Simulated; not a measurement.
**ZnTe: how the settings move a single-point run**

Question: which choices in the input matter for ZnTe?

Computed with an electronic-structure code (reference: DFT, r2SCAN, all-electron LAPW, scalar-relativistic, unless a step's input says otherwise).

## (1) Starting point

It takes space group F-43m (No. 216, cubic). Conventional cell: a = 6.111 Å, b = 6.111 Å, c = 6.111 Å, α = 90.00°, β = 90.00°, γ = 90.00°. Zn (site symmetry -43m) has 4 Te at 2.65 Å as nearest neighbours. Te (site symmetry -43m) is surrounded by 4 Zn at 2.65 Å.

Structure file:

```cif
data_structure
_symmetry_space_group_name_H-M 'P 1'
_symmetry_Int_Tables_number 1
_cell_length_a 4.3213
_cell_length_b 4.3213
_cell_length_c 4.3213
_cell_angle_alpha 60.000
_cell_angle_beta 60.000
_cell_angle_gamma 60.000
_cell_volume 57.06
loop_
_atom_site_label
_atom_site_type_symbol
_atom_site_fract_x
_atom_site_fract_y
_atom_site_fract_z
_atom_site_occupancy
Zn1 Zn 0.50000 0.50000 0.50000 1
Te1 Te 0.75000 0.75000 0.75000 1
```

## (2) Reference

Input file input.yaml:

```yaml
crystal:
  lattice:
    - [0.0, 3.0556145602, 3.0556145602]
    - [3.0556145602, 0.0, 3.0556145602]
    - [3.0556145602, 3.0556145602, 0.0]
  atoms:
    - { symbol: Zn, position: [0.5, 0.5, 0.5] }
    - { symbol: Te, position: [0.75, 0.75, 0.75] }
kpoints:
  mp_grid: { grid: [7, 7, 7] }
scf:
  occupations: { method: gaussian, width: 0.2 }
hamiltonian:
  xc: r2scan
  pseudopotentials: { kind: all_electron, lapw: { basis_error: 0.001 } }
output:
  forces: true
  stress: true
  eigenvalues: true
```

Started as:

```console
> dft run input.yaml --threads 1 --pin off --max-ram 2048MiB --backend cpu --events-out ev --progress --plain --runs-dir out
```

Excerpt of the output:

```text
[...]
Basis set: ecut = 278.6576345505147 eV, 609 PW (Γ), exchange–correlation at level 3
[...]
k-points: 20 of 343 (time reversal used)
[...]
SCF iter   1: F=—  HF=-233791.913029 eV  |F-HF|=—  |Δ(HF+E_count)|=         —  Δρ=2.03e-2  dr2=3.55e-1  dr2_τ=8.05e-2  ethr=8.06e-4  ⟨swp⟩=2.4  Hψ=3483  notcnv=0
preconditioner: auto → none  [insulator: Δε(μ)=1.832 eV  Ē_g=11.923 eV  σ=0.200 eV  W_gap=1.00  n_scr=14 (ndim 8)  ℏωp=20.9 eV  f_vac=0.177  D(μ)=0.00/eV (n_scr^D=0)  ε∞_Penn≈4.1]
[...]
SCF iter   2: F=—  HF=-233791.898221 eV  |F-HF|=—  |Δ(HF+E_count)|=   1.48e-2  Δρ=8.09e-3  dr2=3.07e-2  dr2_τ=2.26e-1  ethr=6.96e-5  ⟨swp⟩=2.0  Hψ=2673  notcnv=0
[...]
SCF iter   6: F=—  HF=-233791.901437 eV  |F-HF|=—  |Δ(HF+E_count)|=   5.45e-5  Δρ=5.19e-5  dr2=1.57e-6  dr2_τ=3.75e-6  ethr=4.01e-8  ⟨swp⟩=3.0  Hψ=1626  notcnv=0
SCF iter   7: F=-233791.901442 eV  HF=-233791.901442 eV  |F-HF|=5.54e-8  |Δ(HF+E_count)|=   5.08e-6  Δρ=5.04e-6  dr2=1.61e-8  dr2_τ=5.58e-9  ethr=3.57e-9  ⟨swp⟩=3.0  Hψ=1677  notcnv=0
[...]
SCF converged after 7 iterations
Free energy (F): -233791.901442 eV
[...]
E sigma→0 (E₀):  -233791.901442 eV
Fermi energy:    9.547940 eV
[...]
  P = ⅓ Tr σ = 0.0816 GPa (0.816 kbar)
[...]
```

Wall time 27 s (1 thread of Arm Neoverse N1, shared host); peak memory 0.35 GiB.

## (3) Variant: n_extra_bands 16, scf.algorithm direct_min

Changes to input.yaml since step 2:

```diff
@@ -12,2 +12,4 @@
   occupations: { method: gaussian, width: 0.2 }
+  n_extra_bands: 16
+  algorithm: direct_min
 hamiltonian:
```

Started as:

```console
> dft run input.yaml --threads 1 --pin off --max-ram 2048MiB --backend cpu --events-out ev --progress --plain --runs-dir out
```

What it wrote, cut to the lines that bear on the results:

```text
LAPW: plane waves up to 8.552 Å⁻¹, error target 1.0e-3 eV per atom; small_component_spin mean_spin; Zn in spheres of 1.305 Å, 20 of its electrons in bands, Dirac shells []; Te in spheres of 1.341 Å, 24 of its electrons in bands, Dirac shells []
scf.n_extra_bands = 16 over 22 filled bands (N_el = 44.0): the run solves 38 bands
[...]
Pseudopotentials: kind: all_electron
Pseudopotential: Zn, LAPW, valence charge 20, Koelling and Harmon's equation, gaussian nucleus
Pseudopotential: Te, LAPW, valence charge 24, Koelling and Harmon's equation, gaussian nucleus
Functional definition: r2SCAN
[...]
Crystal: 2 atoms, lattice volume = 57.059 Å³
Basis set: ecut = 278.6576345505147 eV, 609 PW (Γ), exchange–correlation at level 3
Bands: 38, of which v1, the nominal top of the filled ones, is band 22 counted from 1 (21 counted from 0)
Symmetry: 24 space group operations
Space group: F-43m (ITA 216), of the structure as read, at distance tolerance 3.8e-5 Å
k-points: 20 of 343 (time reversal used)
[...]
SCF iter   1: F=—  HF=-233791.913109 eV  |F-HF|=—  |Δ(HF+E_count)|=         —  Δρ=2.04e-2  dr2=3.56e-1  dr2_τ=8.07e-2  ethr=8.07e-4  ⟨swp⟩=2.1  Hψ=4744  notcnv=0
[...]
the basis was enlarged: its passes take 988.8 KiB over the memory plan, 1 of 1 planned eigensolver slots
[...]
SCF iter   6: F=-233791.901461 eV  HF=-233791.901461 eV  |F-HF|=5.88e-9  |Δ(HF+E_count)|=   8.48e-7  Δρ=1.31e-6  dr2=2.17e-9  dr2_τ=3.80e-8  ethr=6.86e-11  ⟨swp⟩=3.0  Hψ=1994  notcnv=0
[...]
SCF converged after 6 iterations
Stability not checked: this state was not tested for a lower state beside it, because a direct minimisation reached the state, and no test of it is asked (direct_minimisation; see scf.lower_state_search)
Free energy (F): -233791.901461 eV
[...]
E sigma→0 (E₀):  -233791.901461 eV
Fermi energy:    9.548006 eV
[...]
--- Forces (eV/Å), atoms counted from 1 ---
  atom   1  Zn    -0.00000000     0.00000000     0.00000000
  atom   2  Te     0.00000000    -0.00000000    -0.00000000
[...]
--- Stress (GPa, compression-positive) ---
        0.081847      -0.000000      -0.000000
       -0.000000       0.081847       0.000000
       -0.000000       0.000000       0.081847
  P = ⅓ Tr σ = 0.0818 GPa (0.818 kbar)
--- Band table (eV; the first three rows and the last of 20) ---
[...]
```

Run time: 67 s. Hardware: 1 thread of Arm Neoverse N1, shared host; peak memory 0.42 GiB.

With the changed band count and solver the energy agrees within 0.5 meV/atom. Cost: 6 SCF cycles against 7, 67 s against 27 s.

## (4) Comparison

| run | ending | energy change | pressure (GPa) | gap (eV) | force (eV/Å) | cycles | time |
| --- | --- | --- | --- | --- | --- | --- | --- |
| reference | converged | 0 | 0.1 | 1.81 | 0.00 | 7 | 27 s |
| 1: n_extra_bands 16, scf.algorithm direct_min | converged | 0.0 meV/atom | 0.1 | 1.81 | 0.00 | 6 | 67 s |

Residual by cycle in the longest SCF loop of each run; runs are numbered as in the table. The quantity is the density residual dr2, in eV.

```
cycle  reference    run 1
    1      0.355    0.356
    2     0.0307  0.00468
    3     0.0115   4.9e-5
    4     8.5e-4   5.9e-6
    5     1.8e-5   3.0e-8
    6     1.6e-6   2.2e-9
    7     1.6e-8        -
```

What this shows: The changed band count and solver doesn't alter the result here (within 0.5 meV/atom). Cost: 6 SCF cycles against 7, 67 s against 27 s. The gap of the sound run lacks spin-orbit coupling.
